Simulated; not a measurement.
# CaCd2Sb2: computed DOS

```cif
data_structure
_symmetry_space_group_name_H-M 'P 1'
_symmetry_Int_Tables_number 1
_cell_length_a 4.6490
_cell_length_b 4.6490
_cell_length_c 7.5970
_cell_angle_alpha 90.000
_cell_angle_beta 90.000
_cell_angle_gamma 120.000
_cell_volume 142.20
loop_
_atom_site_label
_atom_site_type_symbol
_atom_site_fract_x
_atom_site_fract_y
_atom_site_fract_z
_atom_site_occupancy
Ca1 Ca 0.00000 0.00000 0.00000 1
Cd1 Cd 0.33333 0.66667 0.62970 1
Cd2 Cd 0.66667 0.33333 0.37030 1
Sb1 Sb 0.33333 0.66667 0.23870 1
Sb2 Sb 0.66667 0.33333 0.76130 1
```

The runs use the primitive cell with vectors (4.649, 0.000, 0.000), (-2.324, 4.026, 0.000), (0.000, 0.000, 7.597) Å, to which the k mesh refers.

The cell is COD entry 7221360, as deposited and not checked against the literature; nothing was relaxed.

Spin–orbit coupling is left out, though it moves levels of the heavy atoms by tenths of an eV or more.

These are results of an electronic-structure code, DFT, PBE, all-electron LAPW, scalar-relativistic, not measurements.

Sampling and basis: a Γ-centred 9×9×5 k mesh, Fermi–Dirac smearing of 0.08 eV, basis error target 0.5 meV/atom, no spin polarisation.

Task: Which of the resolved shells contributes most in the top eV of the valence band?

Result: Sb 5p, with 87 % of all states there; Cd 4d follows with 3 %.

Task: Where is the centre of the filled Cd 4d states between -14 eV and the top of the filled states?

Result: -8.96 eV from the valence-band top.

Task: Tabulate the density of states.

Result: States per eV and cell, averaged over 0.4 eV, from -10.5 to 3.3 eV, with energies (bin centres) from the valence-band top; empty bins are left out. The partial columns, the largest 4 alone, are projections on Löwdin-orthogonalised atomic shells (those that the program's projection atoms carry: the occupied ones and, for some elements, an empty d or f shell; other empty shells have no column), summed over atoms of an element. Weights on diffuse s and p shells depend on that basis and aren't pure angular character.
| E (eV) | total | Cd 4d | Sb 5p | Sb 5s | Cd 5s |
| --- | --- | --- | --- | --- | --- |
| -10.4 | 2.01 | 0.42 | 0.02 | 1.04 | 0.30 |
| -10.0 | 7.99 | 3.40 | 0.09 | 3.98 | 0.41 |
| -9.2 | 24.09 | 23.54 | 0.33 | 0.07 | 0.11 |
| -8.8 | 18.39 | 17.81 | 0.15 | 0.25 | 0.12 |
| -8.4 | 3.77 | 2.22 | 0.09 | 1.11 | 0.23 |
| -8.0 | 3.75 | 1.89 | 0.04 | 1.68 | 0.06 |
| -5.2 | 0.18 | 0.00 | 0.11 | 0.00 | 0.06 |
| -4.8 | 3.35 | 0.06 | 1.89 | 0.14 | 1.11 |
| -4.4 | 3.74 | 0.09 | 2.02 | 0.39 | 1.07 |
| -4.0 | 1.19 | 0.03 | 0.64 | 0.15 | 0.33 |
| -3.6 | 0.69 | 0.01 | 0.45 | 0.03 | 0.14 |
| -3.2 | 1.79 | 0.03 | 1.39 | 0.04 | 0.13 |
| -2.8 | 2.51 | 0.04 | 2.03 | 0.06 | 0.12 |
| -2.4 | 3.58 | 0.06 | 2.93 | 0.07 | 0.13 |
| -2.0 | 3.54 | 0.07 | 2.95 | 0.05 | 0.09 |
| -1.6 | 3.92 | 0.09 | 3.36 | 0.03 | 0.06 |
| -1.2 | 3.62 | 0.09 | 3.13 | 0.02 | 0.04 |
| -0.8 | 1.33 | 0.03 | 1.15 | 0.00 | 0.01 |
| -0.4 | 0.52 | 0.01 | 0.46 | 0.00 | 0.00 |
| 0.0 | 0.05 | 0.00 | 0.04 | 0.00 | 0.00 |
| 0.4 | 0.11 | 0.00 | 0.02 | 0.01 | 0.05 |
| 0.8 | 1.11 | 0.01 | 0.17 | 0.04 | 0.41 |
| 1.2 | 3.83 | 0.01 | 0.69 | 0.12 | 1.19 |
| 1.6 | 4.35 | 0.01 | 0.77 | 0.18 | 0.99 |
| 2.0 | 3.78 | 0.01 | 0.55 | 0.10 | 0.64 |
| 2.4 | 4.31 | 0.01 | 0.39 | 0.04 | 0.37 |
| 2.8 | 5.66 | 0.01 | 0.30 | 0.05 | 0.22 |
| 3.2 | 7.71 | 0.01 | 0.31 | 0.04 | 0.17 |

Timing: the run behind this (5 atoms in its input) took 2.1 min (wall time) on 2 threads (processor not recorded). The program was a development build.
